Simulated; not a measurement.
Crystal: SrCo2As2.

```
CELL_PARAMETERS angstrom
-1.99076 1.99076 5.72436
1.99076 -1.99076 5.72436
1.99076 1.99076 -5.72436
ATOMIC_POSITIONS crystal
Sr 0.00000 0.00000 0.00000
As 0.64865 0.64865 0.00000
As 0.35135 0.35135 0.00000
Co 0.25000 0.75000 0.50000
Co 0.75000 0.25000 0.50000
```

The cell is a database's computed one.

Alike in all runs: program unnamed; functional PBEsol; potentials or basis built-in PAW; cutoff 420 eV (not typed: the program's choice for these potentials); k mesh 8 × 8 × 8; occupations fermi-dirac, width 0.05 eV.

**Question.** Only the start or the spin constraint differs. Which run ends lowest in energy?
A. collinear spin, program default start; fixed moment 0
B. collinear spin, ferromagnetic start of up to 0.5 μB; fixed moment 1
C. collinear spin, ferromagnetic start of up to 1 μB; fixed moment 2
D. collinear spin, ferromagnetic start of up to 2.5 μB; fixed moment 5
E. collinear spin, ferromagnetic start of up to 2 μB; fixed moment 4
F. collinear spin, ferromagnetic start of up to 1.5 μB; fixed moment 3

**Answer.** B.

```csv
start,free energy over the lowest (meV/atom),net moment (μB),site or absolute moments (μB),gap
"collinear spin, ferromagnetic start of up to 2 μB; fixed moment 4",179.7,4.00,Sr +0.11; As +0.10; Co +1.52,-
"collinear spin, ferromagnetic start of up to 4 μB; fixed moment 8",1327.0,8.00,Sr +0.40; As +0.38; Co +2.41,-
"collinear spin, ferromagnetic start of up to 3 μB; fixed moment 6",551.4,6.00,Sr +0.19; As +0.25; Co +2.05,-
"collinear spin, ferromagnetic start of up to 0.5 μB; fixed moment 1",0.0,1.00,Sr +0.01; As -0.00; Co +0.50,-
"collinear spin, ferromagnetic start of up to 1 μB; fixed moment 2",17.1,2.00,Sr +0.05; As +0.02; Co +0.85,-
"collinear spin, ferromagnetic start of up to 1.5 μB; fixed moment 3",80.5,3.00,Sr +0.08; As +0.06; Co +1.20,-
"collinear spin, ferromagnetic start of up to 2.5 μB; fixed moment 5",327.4,5.00,Sr +0.15; As +0.17; Co +1.80,-
"collinear spin, program default start; fixed moment 0",11.7,0.00,-,-
```

All polarised runs hold their moment fixed, so the table maps the energy against it. A still lower state may exist.

Caveats: the total moment is fixed, so each spin has its own Fermi level; forces of over 1 eV/Å show positions far from the minimum, so gaps and moduli don't describe the material at rest (some runs).

Cost: 8 timed runs behind this (PBEsol single point; inputs of 5 atoms) took 16 to 23 s of wall time each (median 19 s), on 2 threads of Intel Xeon Platinum 8259CL (Skylake/Cascade Lake). Launch command: `dft run input.yaml --threads 2 --pin off --max-ram 5632MiB --backend cpu --events-out ev --progress --plain --runs-dir out`. The hosts were shared with other jobs. The program was a development build.
